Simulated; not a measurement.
HfCo:

```
Hf Co
1.0
     3.16400    0.00000    0.00000
     0.00000    3.16400    0.00000
     0.00000    0.00000    3.16400
Hf Co
1 1
Direct
  0.50000 0.50000 0.50000
  0.00000 0.00000 0.00000
```

Base run:

| Quantity | Value |
| --- | --- |
| Program | unnamed code |
| Functional | PBE |
| Potentials or basis | built-in PAW |
| Cutoff | 420 eV (not typed: the program's choice for these potentials) |
| k mesh | 8 × 8 × 8 |
| Occupations | fermi-dirac, width 0.05 eV |
| Spin | collinear spin, random start |
| Starting moments | [0.0, 0.71] μB |

Its results: band gap on the k mesh none (metal or under the smearing width); pressure 0.9 GPa.

Problem. The run is repeated on the same cell with these changes: spin from collinear spin, random start to no spin polarisation. What comes out?

Solution. Band gap on the k mesh none (metal or under the smearing width); pressure -1.8 GPa.

Of two timed runs behind this (PBE single point; inputs of 2 atoms), the shorter needed 0.46 s of wall time and the longer 1.3 s, on 2 threads of AMD EPYC 9R45 (Zen 5). The hosts were shared with other jobs. The program was a development build.
